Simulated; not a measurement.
Crystal: Ga2O3.

```xyz
10
Lattice="6.1070 -1.5186 0.0000 6.1070 1.5186 0.0000 -1.3860 0.0000 5.6300" Properties=species:S:1:pos:R:3 pbc="T T T"
Ga    3.2184    0.0000    3.8621
Ga    7.6096    0.0000    1.7679
Ga   10.8240    0.0000    1.1564
Ga    0.0041    0.0000    4.4736
O     5.1267    0.0000    4.1853
O     5.7013    0.0000    1.4447
O     9.4919    0.0000    2.4592
O     1.3361    0.0000    3.1708
O     8.9710    0.0000    5.0118
O     1.8570    0.0000    0.6182
```

Base run:

```yaml
Program: an electronic-structure code
Functional: PBE
Potentials_or_basis: all-electron LAPW, scalar-relativistic
Cutoff: 465 eV (chosen from the basis error)
Basis_error_allowed: 0.002 eV/atom
k_mesh: 9 × 9 × 5
Occupations: fermi-dirac, width 0.05 eV
Spin: no spin polarisation
```

Its results: band gap on the k mesh 2.45 eV, indirect (least direct gap 2.46 eV); pressure 9.4 GPa; largest force 0.218 eV/Å.

The run is repeated on the same cell with these changes: functional from PBE to r2SCAN. What comes out?

Band gap on the k mesh 3.10 eV, indirect (least direct gap 3.12 eV); pressure 1.3 GPa; largest force 0.113 eV/Å.

r2SCAN gives the wider gap, since meta-GGAs in the generalised Kohn-Sham scheme recover part of the derivative discontinuity.

Wall times with 10 atoms in the input: r2SCAN band structure, 54 s; PBE band structure, 54 s. They ran on 8 threads of Intel Xeon Platinum 8488C (Sapphire Rapids). Launch command: `dft run input.yaml --threads 8 --pin off --max-ram 24576MiB --backend cpu --events-out ev --progress --plain --runs-dir out`. This isn't a like-for-like benchmark. The hosts were shared, and the program was a development build.
